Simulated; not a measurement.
Sr2BN2Br (R-3m) from a database of computed structures was relaxed with 4 functionals in a PAW code, cell and atoms free, the symmetry of the start kept (meshes: PBE 6×6×6, r2SCAN 6×6×6, PBEsol 6×6×6, LDA 6×6×6). Calculated for a static, non-magnetic cell.

The PBEsol result:
```cif
data_structure
_symmetry_space_group_name_H-M 'R-3m:H'
_symmetry_Int_Tables_number 166
_cell_length_a 4.0786
_cell_length_b 4.0786
_cell_length_c 26.3966
_cell_angle_alpha 90.000
_cell_angle_beta 90.000
_cell_angle_gamma 120.000
_cell_volume 380.28
loop_
_atom_site_label
_atom_site_type_symbol
_atom_site_symmetry_multiplicity
_atom_site_Wyckoff_symbol
_atom_site_fract_x
_atom_site_fract_y
_atom_site_fract_z
_atom_site_occupancy
Sr1 Sr 6 c 0.33333 0.66667 0.91509 1
B1 B 3 b 0.66667 0.33333 0.83333 1
Br1 Br 3 a 0.00000 0.00000 0.00000 1
N1 N 6 c 0.66667 0.33333 0.78230 1
```

The symmetry is R-3m (No. 166, trigonal); a = 4.079 Å, c = 26.397 Å in the conventional setting, 21.13 Å³ an atom. Around Sr lie 3 N at 2.49 Å and 3 Br at 3.25 Å; around B lie 2 N at 1.35 Å; around Br lie 6 Sr at 3.25 Å; around N lie 1 B at 1.35 Å and 3 Sr at 2.49 Å.

Task: Order the functionals by the relaxed volume, smallest first.
A. r2SCAN
B. PBEsol
C. LDA
D. PBE

Result: C (20.30 Å³/atom), B (21.13 Å³/atom), A (21.73 Å³/atom), D (22.14 Å³/atom).

Task: What lattice does PBE give?

Result: a = 4.137 Å, c = 26.880 Å; the volume differs by +4.8 % from PBEsol's. Sr is surrounded by 3 N at 2.53 Å and 3 Br at 3.32 Å; B is surrounded by 2 N at 1.35 Å; Br is surrounded by 6 Sr at 3.32 Å (further sites aren't listed).

Task: How does the cell change with r2SCAN?

Result: a = 4.121 Å, c = 26.591 Å; the volume differs by +2.9 % from PBEsol's. Sr has 3 N at 2.52 Å and 3 Br at 3.29 Å; B has 2 N at 1.34 Å; Br has 6 Sr at 3.29 Å (further sites aren't listed).

Task: Held at the r2SCAN cell, what mean stress do LDA and PBE find, and does its sign point to their own minimum?

Result: Yes. LDA -3.19 GPa, and its relaxed volume is -6.6 % from r2SCAN's; PBE +1.14 GPa, and its relaxed volume is +1.9 % from r2SCAN's. Compression counts positive, so a positive stress asks for a larger cell.

Wall time of the runs with 6 atoms in the input: LDA single point, 4.7 s; PBE band structure, 5.9 s; PBE relaxation, 9.5 s; LDA relaxation, 13 s; PBEsol relaxation, 15 s; r2SCAN relaxation, 26 s. They ran on 4 threads of Arm Neoverse V1. Launch command: `dft run input.yaml --threads 4 --pin off --max-ram 5529MiB --backend cpu --events-out ev --progress --plain --runs-dir out`. Each time covers all that its run computed. The hosts were shared, and the program was a development build.
